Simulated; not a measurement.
CaF2 under changes of volume

One of the cells (14.167 Å³/atom); the others are scaled copies at fixed shape and fractional positions:

```
Ca F
1.0
     3.74957    0.00000    0.00000
     0.00000    3.74957    0.00000
     0.00000    0.00000    3.02289
Ca F
1 2
Direct
  0.00000 0.00000 0.50000
  0.50000 0.00000 0.00000
  0.00000 0.50000 0.00000
```

The cell comes from a database or a generator and needn't be the stable form of this composition.

```yaml
Program: an electronic-structure code
Functional: r2SCAN
Potentials_or_basis: all-electron LAPW, scalar-relativistic
Cutoff: 232 eV (chosen from the basis error)
Basis_error_allowed: 0.002 eV/atom
k_mesh: 7 × 7 × 9
Occupations: fermi-dirac, width 0.05 eV
Spin: no spin polarisation
```

```tsv
volume (Å³/atom)	energy over the lowest point (meV/atom)	pressure (GPa)	gap on the mesh (eV)
13.317	?	?	?
13.600	0.00	-0.2	5.87
13.883	1.79	-1.8	5.87
14.167	6.40	-3.4	5.87
14.450	13.56	-4.7	5.86
14.733	22.95	-5.9	5.85
15.017	34.34	-7.0	5.84
```

Task: What does the run at 13.317 Å³/atom give?

Result: Energy over the lowest point 1.39 meV/atom; pressure 1.8 GPa; gap on the mesh 5.87 eV.

Worked out: A Birch-Murnaghan fit of order 3 (a polynomial in V^(-2/3)) to the other rows has its minimum at 13.58 Å³/atom, just outside them, with B0 = V·E''(V) = 88 GPa and B' = 4.8 at fixed shape and positions, which overstates the stiffness. It gives 1.44 meV/atom at 13.317 Å³/atom, against the run's 1.39, and -dE/dV = 1.8 GPa, against 1.8. A straight line through the other rows of the gap, of slope -0.315 eV per unit of ln V, extrapolates to 5.88 eV, against the run's 5.87.

Energies are extrapolated to zero smearing.

Caveats: an odd mesh through Γ misses points on the zone boundary, where band edges often lie.

The runs don't all hold the same shells in valence.

Timing: 7 timed runs behind this (r2SCAN single point; inputs of 3 atoms) took 6.6 to 6.8 s of wall time each (median 6.7 s), on 2 threads of Arm Neoverse V1. Launch command: `dft run input.yaml --threads 2 --pin off --max-ram 8192MiB --backend cpu --events-out ev --progress --plain --runs-dir out`. The hosts were shared, and the program was a development build.
